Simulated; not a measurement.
**Defect calculation, host GaP**

Theory: DFT PBE, scalar-relativistic, plane waves, PAW. (420 eV cutoff, 2×2×2 k-mesh, shifted by half a step, Gaussian smearing of 0.01 eV, collinear spin in charge 0 alone)

Host crystal, relaxed:

```yaml
crystal:
  lattice:
    - [0.00000, 2.75256, 2.75256]
    - [2.75256, 0.00000, 2.75256]
    - [2.75256, 2.75256, 0.00000]
  atoms:
    - { symbol: Ga, position: [0.00000, 0.00000, 0.00000] }
    - { symbol: P, position: [0.75000, 0.75000, 0.75000] }
```

Supercell of 32 atoms, rows in host cell vectors: 1 -3 1; 1 1 -3; 1 1 1. Atoms relax at the host's cell from a start displaced at random by 0.06 Å near the defect, so other minima may exist. The cell is small, so energies carry finite-size errors of tenths of an eV. The host's Kohn–Sham gap is 1.58 eV. Atoms are taken from and returned to the elements' standard states. Charged cells are corrected for image charges with the computed static dielectric tensor (mean 12.9) and aligned with the host's potential at far atoms (alignment terms reach 0.05 eV; the program doubts the alignment in some charges, where it is up to 0.05 eV). No band-filling term is added, and the Fermi level counts from the host's valence band top.

Starting moments were lost in some runs.

The defect is a foreign atom on a Ga site at (0.000, 0.000, 0.000) of the host cell.

```json
{"charge": "0", "E_f at the valence band top (eV)": "1.24", "over the neutral state (eV)": "0.00", "moment (μB)": "0.50", "largest move (Å)": "0.02", "atoms near the site": "3 P at 2.38 Å, 1 P at 2.40 Å"}
{"charge": "-1", "E_f at the valence band top (eV)": "1.03", "over the neutral state (eV)": "-0.21", "moment (μB)": "0.00", "largest move (Å)": "0.03", "atoms near the site": "4 P at 2.37 Å"}
```

Among the charges computed the stable one is -1 at the valence band top and stays so across the gap. In charge 0 the extra carrier would gain by moving to a band edge of the host, so it isn't bound in the gap. In charge 0 the cell has partly filled bands: a level of the defect may be part filled, the carrier may sit in the host's bands, or levels may cross between the k points, so transitions that involve it are doubtful. Fractional moments come from partly filled bands of the small cell.

Q: Which element is it? Judge by the nearest distance in charge 0 and covalent radii.
A. Zn
B. Cl
C. O
D. Ca
E. B

A: A. The nearest neighbour is P at 2.38 Å, and the summed covalent radii with P are 1.91 Å for B, 2.83 Å for Ca, 2.09 Å for Cl, 1.73 Å for O, 2.29 Å for Zn, so Zn fits best. Bonds can miss such sums by a tenth of an ångström or more.

Cost: 3 runs of about 64 core-minutes in all, on Arm Neoverse V1 (shared hosts).